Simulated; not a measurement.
Crystal: Cd2SeS.

```
CELL_PARAMETERS angstrom
4.29765 0.00000 0.00000
-2.14883 3.72188 0.00000
0.00000 0.00000 7.00787
ATOMIC_POSITIONS crystal
Cd 0.33333 0.66667 0.00964
Cd 0.00000 0.00000 0.49023
Se 0.33333 0.66667 0.62575
S 0.00000 0.00000 0.12238
```

The cell comes from a database or a generator and needn't be the stable form of this composition.

```yaml
Program: an electronic-structure code
Task: relaxation of cell and atoms
Functional: PBE0
Potentials_or_basis: built-in PAW
Cutoff: "420 eV (not typed: the program's choice for these potentials)"
k_mesh: 4 × 4 × 2
Occupations: fermi-dirac, width 0.05 eV
Spin: no spin polarisation
```

At the start: volume 28.02 Å³/atom.

How do energy, volume and symmetry change on relaxing?

It ends after 4 steps and the volume is 27.18 Å³/atom (-3.0 %); space group P3m1 (No. 156, to 0.05 Å).

Step by step:
| step | energy change (eV) | largest force (eV/Å) | volume (Å³) |
| --- | --- | --- | --- |
| 1 | 0.0000 | 0.0315 | 112.09 |
| 2 | -0.0183 | 0.0655 | 107.54 |
| 3 | -0.0200 | 0.0043 | 108.74 |
| 4 | -0.0178 | 0.0044 | 108.74 |

Final structure:
```cif
data_structure
_symmetry_space_group_name_H-M 'P 1'
_symmetry_Int_Tables_number 1
_cell_length_a 4.2586
_cell_length_b 4.2586
_cell_length_c 6.9235
_cell_angle_alpha 90.000
_cell_angle_beta 90.000
_cell_angle_gamma 120.000
_cell_volume 108.74
loop_
_atom_site_label
_atom_site_type_symbol
_atom_site_fract_x
_atom_site_fract_y
_atom_site_fract_z
_atom_site_occupancy
Cd1 Cd 0.33333 0.66667 0.01058 1
Cd2 Cd 0.00000 0.00000 0.48961 1
Se1 Se 0.33333 0.66667 0.62610 1
S1 S 0.00000 0.00000 0.12170 1
```

Caveat: the k mesh is coarse (spacing up to 0.45 Å⁻¹), so the values aren't converged, least of all with exact exchange; the plane-wave basis is chosen anew once the cell has moved, so the energies of steps on either side of that aren't comparable; the PAW data sets come from PBE, with cores solved anew for the run's functional, which leaves a small shift of forces and pressure.

Time and hardware: the PBE0 cell relaxation behind this (4 atoms in its input) took 41 s (wall time) on one NVIDIA H100 GPU, with 2 threads of AMD EPYC 7R13 (Zen 3). The host was shared with other jobs. The program was a development build.
